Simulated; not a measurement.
# SiO₂ — field gradients at the nuclei

The cell is an entry of the Crystallography Open Database (COD; perhaps a calculated or model structure), ions relaxed with PBE at fixed cell.

Space group Ima2 (No. 46); a = 10.2170, b = 7.9579, c = 4.9565 Å.

| site | Wyckoff | site symmetry | x | y | z |
| --- | --- | --- | --- | --- | --- |
| Si | 8c | 1 | 0.8972 | 0.3580 | 0.5002 |
| O5 | 8c | 1 | 0.9194 | 0.1911 | 0.3153 |
| O9 | 4b | m.. | 0.7500 | 0.4317 | 0.4544 |
| O11 | 4a | ..2 | 0.5000 | 0.0000 | 0.9093 |

One atom of each set is listed; the run and its k-mesh use a cell of 12 atoms with edges of 6.93, 6.93, 6.93 Å.

Method: Kohn–Sham DFT, r2SCAN, plane waves and PAW (field gradients read without the response of the frozen cores, which leaves them typically 4 to 6 % off), scalar-relativistic, 500 eV cutoff, Γ-centred 5×5×5 k-points, Fermi–Dirac smearing 0.02 eV.

C_Q = eQV_zz/h, which is 24.18 MHz for Q = 1 b and V_zz = 10²¹ V/m²; η = (V_xx − V_yy)/V_zz.

17O: I = 5/2, Q = -25.58 mb. Q values from Pyykkö, Mol. Phys. 116, 1328 (2018).

```tsv
site	atoms	first shell	V_zz (10²¹ V/m²)	η	C_Q (MHz)
Si	4	4 O at 1.61–1.63 Å	-0.62	0.78	–
O5	4	2 Si at 1.63 Å, angle 136°	9.08	0.32	-5.62
O9	2	2 Si at 1.63 Å, angle 135°	8.82	0.35	-5.45
O11	2	2 Si at 1.61 Å, angle 147°	9.76	0.18	-6.04
```

At O5, O9 and O11 V_zz runs parallel to the line that joins its two neighbours (within 1°) in each case.

Si has no stable isotope with a ground-state quadrupole moment in the table, so no C_Q is given.

The largest force is 0.4 eV/Å, so the atoms aren't at the calculated equilibrium and relaxing them would move these values.

The run took 16 s of wall time (16 s of CPU time) and 1.1 GiB at its peak, on 1 thread of AMD EPYC 9R45 (Zen 5) (x86_64; 16 cores open to the job, memory cap 3.0 GiB, no GPU), a shared host with a load of 0.1 a core.
